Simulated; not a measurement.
## Relaxing NaCd7Te8

Level of theory: DFT PBE, scalar-relativistic, plane waves, PAW. Run with 420 eV cutoff, 3×3×3 k-mesh, Gaussian smearing of 0.01 eV, collinear spin.

What was changed: Na on a Cd site (Wyckoff letter a), charge +0, atoms relaxed at the host's cell.

Spin-orbit coupling is left out, which matters for the bands and energies of heavy elements.

In a supercell of 16 atoms the defect feels its periodic images, and the cell reads as a metal on the mesh, so a level in the gap can't be told from a carrier in the bands.

Command:

```bash
dft run input.yaml --threads 4 --pin off --max-ram 8192MiB --backend cpu --events-out ev --progress --plain --runs-dir out
```

Input:

```yaml
crystal:
  lattice:
    - [0.0, 6.619262336, -6.619262336]
    - [6.619262336, 6.619262336, 0.0]
    - [6.619262336, 0.0, -6.619262336]
  atoms:
    - { symbol: Na, position: [0.4834415932, 0.0055435649, 0.504390679], spin: 0.2 }
    - { symbol: Cd, position: [0.5, 0.5, 0.5] }
    - { symbol: Cd, position: [0.0, 0.0, 0.5] }
    - { symbol: Cd, position: [0.0, 0.5, 0.5] }
    - { symbol: Cd, position: [0.5, 0.0, 0.0] }
    - { symbol: Cd, position: [0.5, 0.5, 0.0] }
    - { symbol: Cd, position: [0.0, 0.0, 0.0] }
    - { symbol: Cd, position: [0.0, 0.5, 0.0] }
    - { symbol: Te, position: [0.125, 0.125, 0.125] }
    - { symbol: Te, position: [0.125, 0.625, 0.125] }
    - { symbol: Te, position: [0.6430772401, 0.1137495886, 0.1208341712], spin: 0.2 }
    - { symbol: Te, position: [0.625, 0.625, 0.125] }
    - { symbol: Te, position: [0.1280892889, 0.1208209129, 0.6292255613], spin: 0.2 }
    - { symbol: Te, position: [0.125, 0.625, 0.625] }
    - { symbol: Te, position: [0.6071335108, 0.1374475508, 0.6385839245], spin: 0.2 }
    - { symbol: Te, position: [0.6186691531, 0.6251540932, 0.6291332652], spin: 0.2 }
  host:
    lattice:
      - [0.0, 3.309631168, 3.309631168]
      - [3.309631168, 0.0, 3.309631168]
      - [3.309631168, 3.309631168, 0.0]
    atoms:
      - { symbol: Cd, position: [0.0, 0.0, 0.0] }
      - { symbol: Te, position: [0.75, 0.75, 0.75] }
basis:
  ecutwfc: 420
  xc_grid: 2
kpoints:
  mp_grid: { grid: [3, 3, 3], shift: [0.0, 0.0, 0.0] }
hamiltonian:
  xc: pbe
scf:
  occupations: { method: gaussian, width: 0.01 }
output:
  forces: true
  stress: false
  eigenvalues: true
  populations: true
  charged_corrections:
    defect_position: [0.5, 0.0, 0.5]
    epsilon: [[12.6022, 0.0, 0.0], [0.0, 12.6022, 0.0], [0.0, 0.0, 12.6022]]
magnetization:
  spin_polarized: true
relax:
  adjacent_minimum: "off"
  f_tol: 0.025
  max_steps: 45
```

F is the free energy.

Steps:

| step | F − F(1) (eV) | largest force component (eV/Å) |
| --- | --- | --- |
| 1 | 0.0000 | 0.781 |
| 2 | -0.2018 | 0.302 |
| 3 | -0.2545 | 0.042 |
| 4 | -0.2557 | 0.004 |

Relaxed structure:

```xyz
16
Lattice="0.0000 6.6193 -6.6193 6.6193 6.6193 0.0000 6.6193 0.0000 -6.6193" Properties=species:S:1:pos:R:3 pbc="T T T"
Na    3.3315    3.2959   -6.6101
Cd    6.6275    6.6165   -6.6594
Cd    3.3517   -0.0107   -3.3080
Cd    6.6319    3.2696   -3.3081
Cd    0.0077    3.3421   -3.3144
Cd    3.2765    6.6144   -3.3135
Cd    0.0108   -0.0086    0.0274
Cd    3.3187    3.3039   -0.0021
Te    1.6578    1.6443   -1.6647
Te    4.9771    4.9649   -1.6653
Te    1.6252    4.9960   -4.9305
Te    4.9780    8.2620   -4.9601
Te    5.0242    1.5975   -4.9159
Te    8.2763    4.9650   -4.9613
Te    5.0143    4.9960   -8.3129
Te    8.2482    8.2320   -8.3107
```

Symmetry: Cm, No. 8, monoclinic system. The conventional cell has a = 16.214 Å, b = 9.361 Å, c = 9.361 Å, α = 90.00°, β = 125.26°, γ = 90.00°. Na (site symmetry m) is surrounded by 4 Te at 2.94 Å. Around Cd (site symmetry 1) lie 4 Te at 2.82 to 2.89 Å. Cd (site symmetry 1) is surrounded by 4 Te at 2.82 to 2.88 Å. Cd (site symmetry m) is surrounded by 4 Te at 2.82 to 2.88 Å. Cd (site symmetry m) has 4 Te at 2.82 to 2.89 Å as nearest neighbours. Cd (site symmetry m) has 4 Te at 2.88 Å as nearest neighbours. Around Te (site symmetry m) lie 4 Cd at 2.88 to 2.89 Å. Around Te (site symmetry 1) lie 4 Cd at 2.88 to 2.89 Å.

The run converged. Time: 9.3 min on 4 threads of Intel(R) Xeon(R) Processor @ 2.70GHz (shared host), peak memory 3.3 GiB.